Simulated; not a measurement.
# TePd: single point with PBE

TePd:

```xyz
4
Lattice="4.1521 0.0000 0.0000 -2.0760 3.5958 0.0000 0.0000 0.0000 5.6719" Properties=species:S:1:pos:R:3 pbc="T T T"
Te    2.0761    1.1986    4.2539
Te    0.0000    2.3972    1.4180
Pd    0.0000    0.0000    2.8359
Pd    0.0000    0.0000    0.0000
```

```json
{"Program": "unnamed code", "Task": "single point", "Functional": "PBE", "Potentials or basis": "built-in PAW", "Cutoff": "420 eV (not typed: the program's choice for these potentials)", "k mesh": "7 × 7 × 5", "Occupations": "gaussian, width 0.026 eV", "Spin": "no spin polarisation"}
```

```
Pressure               : 4.7 GPa
Band gap on the k mesh : none (metal or under the smearing width)
```

Stress tensor (GPa, compression positive):
```
4.77 0.00 0.00
0.00 4.77 0.00
0.00 0.00 4.45
```

Levels at points of the mesh, in eV from the Fermi level:
```csv
k point,band 30,band 31,band 32,band 33,band 34,band 35,band 36,band 37,band 38,band 39
"(0.00, 0.00, 0.00)",-2.30,-1.19,-1.19,-0.40,0.39,1.68,1.68,2.28,3.27,5.13
```

Run time: 1.1 s on 2 threads of Intel(R) Xeon(R) 6975P-C (Granite Rapids), with other jobs on the host, peak memory 0.42 GiB.

Spin-orbit coupling is left out, which matters for the levels of Te.
